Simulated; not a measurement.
CrSe2:

```
CELL_PARAMETERS angstrom
3.52807 0.00000 0.00000
-1.76403 3.05539 0.00000
0.00000 0.00000 5.77303
ATOMIC_POSITIONS crystal
Se 0.33333 0.66667 0.24715
Se 0.66667 0.33333 0.75285
Cr 0.00000 0.00000 0.00000
```

The cell comes from a database or a generator and needn't be the stable form of this composition.

```yaml
Program: an electronic-structure code
Task: relaxation of cell and atoms
Functional: PBEsol
Dispersion: D3(BJ)
Potentials_or_basis: built-in PAW
Cutoff: "420 eV (not typed: the program's choice for these potentials)"
k_mesh: 9 × 9 × 5
Occupations: fermi-dirac, width 0.05 eV
Spin: collinear spin, ferromagnetic start
Starting_moments: "[0.0, 0.0, 3.0] μB"
```

At the start: volume 20.74 Å³/atom.

**Question.** Where does the relaxation end?

**Answer.** It ends after 13 steps and the volume is 19.04 Å³/atom (-8.2 %); space group P-3m1 (No. 164, to 0.05 Å); moment 2.23 μB per cell.

Step by step:
```
step  energy change (eV)  largest force (eV/Å)  volume (Å³)
   1              0.0000                0.0893        62.23
   2             -0.0214                0.0377        61.65
   3             -0.0529                0.0868        60.66
   4             -0.0721                0.6544        59.60
   5             -0.1009                0.0354        58.69
   6             -0.1141                0.1496        56.99
   7             -0.1157                0.0621        57.26
   8             -0.1161                0.0777        57.18
   9             -0.1167                0.0795        57.06
  10             -0.1171                0.0061        57.09
  11             -0.1171                0.0038        57.12
  12             -0.1171                0.0000        57.12
  13             -0.1163                0.0002        57.12
```

Final structure:
```
CELL_PARAMETERS angstrom
3.52296 0.00000 0.00000
-1.76148 3.05097 0.00000
0.00000 0.00000 5.31433
ATOMIC_POSITIONS crystal
Se 0.33333 0.66667 0.26636
Se 0.66667 0.33333 0.73364
Cr 0.00000 0.00000 0.00000
```

Caveat: the plane-wave basis is chosen anew once the cell has moved, so the energies of steps on either side of that aren't comparable; a cell with one magnetic atom can't hold antiferromagnetic order, which such compounds often take; the PAW data sets come from PBE, with cores solved anew for the run's functional, which leaves a small shift of forces and pressure.

Cost: the PBEsol+D3(BJ) cell relaxation behind this (3 atoms in its input) took 46 s of wall time on 2 threads of Intel Xeon 6975P-C (Granite Rapids), with a peak memory of 0.47 GiB. The command was `dft run input.yaml --threads 2 --pin off --max-ram 5632MiB --backend cpu --events-out ev --progress --plain --runs-dir out`. The host was shared, and the program was a development build.
